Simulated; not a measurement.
Input and command of a calculation (plane waves; scalar-relativistic PAW potentials unless the input names others):

```yaml
crystal:
  lattice:
    - [0.0, 2.41724672, 2.41724672]
    - [2.41724672, 0.0, 2.41724672]
    - [2.41724672, 2.41724672, 0.0]
  atoms:
    - { symbol: Ag, position: [0.0, 0.0, 0.0] }
    - { symbol: O, position: [0.75, 0.75, 0.75] }
basis:
  ecutwfc: 420
kpoints:
  mp_grid: { grid: [16, 16, 16] }
hamiltonian:
  xc: pbesol
scf:
  occupations: { method: gaussian, width: 0.1 }
  max_iter: 2
output:
  forces: true
  eigenvalues: true
  stress: true
```

```bash
dft run input.yaml --threads 1 --pin off --max-ram 1331MiB --backend cpu --events-out ev --progress --plain --runs-dir out
```

Abridged log:
```
Basis set: ecut = 420 eV, 537 PW (Γ), exchange–correlation on 48×48×48 points (8 copies of the dense FFT grid, shifted against one another)
Bands: 17, of which v1, the nominal top of the filled ones, is band 13 counted from 1 (12 counted from 0)
Symmetry: 24 space group operations
k-points: 145 of 4096 (time reversal used)
SCF iter   1: F=—  HF=-8080.037150 eV  |F-HF|=—  |Δ(HF+E_count)|=         —  Δρ=1.54e-2  dr2=5.73e-2  ethr=1.77e-3  ⟨swp⟩=4.0  Hψ=23205  notcnv=0
SCF iter   2: F=—  HF=-8080.026579 eV  |F-HF|=—  |Δ(HF+E_count)|=   1.06e-2  Δρ=9.12e-3  dr2=1.55e-2  ethr=2.29e-4  ⟨swp⟩=3.0  Hψ=16006  notcnv=0
```

Question: What should be changed?

Answer: The fault is too few SCF iterations (scf.max_iter: not typed → 2, the first being the value of the sound run). Setting it back cures it. The log, from which this was withheld above, says: «Error: did not converge after 2 iterations: dr2 = 1.55e-2 (threshold 1.00e-7), under the density mixer `msr1`, which `scf.mixing.algorithm: auto` chose by the deck's other keys (type `scf.mixing.algorithm: msr1` to keep it); raise `scf.max_iter`, which need not help a stalled SCF, or adjust the mixing (`scf.mixing`) or, under a smearing, its width (`scf.occupations.width` …» The run stopped without converging. A reference run from the same start on usual settings converged with pressure 9.16 GPa, largest force 0.000 eV/Å, no gap on the mesh.

Run times: two timed runs behind this (inputs of 2 atoms; 1 unconverged or failed) lasted 13 s of wall time each, on one thread (processor not recorded). The program was a development build.
